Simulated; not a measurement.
# MoN2: the effect of Hubbard term

Crystal: MoN2.

```xyz
6
Lattice="5.3647 -1.8690 0.0000 5.3647 1.8690 0.0000 -1.5858 0.0000 3.8732" Properties=species:S:1:pos:R:3 pbc="T T T"
Mo    6.1302    0.0000    1.1923
Mo    3.0134    0.0000    2.6809
N     4.9368    0.0000    3.2725
N     4.2068    0.0000    0.6007
N     8.0594    0.0000    2.1556
N     1.0842    0.0000    1.7177
```

The cell comes from a database or a generator and needn't be the stable form of this composition.

Alike in all runs:

* Program: an electronic-structure code
* Task: projected density of states
* Functional: PBEsol
* Potentials or basis: built-in PAW
* Cutoff: 420 eV (not typed: the program's choice for these potentials)
* k mesh: 8 × 8 × 7
* Occupations: fermi-dirac, width 0.05 eV
* Spin: no spin polarisation
* Hubbard projectors: ortho-atomic (the default)
* Double counting: fll (the default)

```csv
Hubbard term,pressure (GPa),largest force (eV/Å)
none,-9.6,0.55
Mo d U = 1 eV,?,?
Mo d U = 2 eV,-9.4,0.57
Mo d U = 3 eV,-9.3,0.58
Mo d U = 4 eV,-9.1,0.59
Mo d U = 5 eV,-8.9,0.60
Mo d U = 6 eV,-8.6,0.61
Mo d U = 8 eV,-7.2,0.61
```

Task: What does the run with Hubbard term Mo d U = 1 eV give?

Result: Pressure -9.6 GPa; largest force 0.56 eV/Å.

Worked out: A parabola through the other rows of the pressure, of slope -0.00136 GPa per eV there, gives -9.6 GPa, against the run's -9.6. A parabola through the other rows of the largest force, of slope 0.0122 eV/Å per eV there, gives 0.56 eV/Å, against the run's 0.56.

Caveats: the PAW data sets come from PBE, with cores solved anew for the run's functional, which leaves a small shift of forces and pressure; U without spin polarisation on a metal has little footing (some runs).

Time and hardware: 8 timed runs behind this (inputs of 6 atoms) took 38 to 46 s of wall time each (median 45 s), on 2 threads of Arm Neoverse V1. Launch command: `dft run input.yaml --threads 2 --pin off --max-ram 5632MiB --backend cpu --events-out ev --progress --plain --runs-dir out`. The hosts were shared, so the times are rough. The program was a development build.
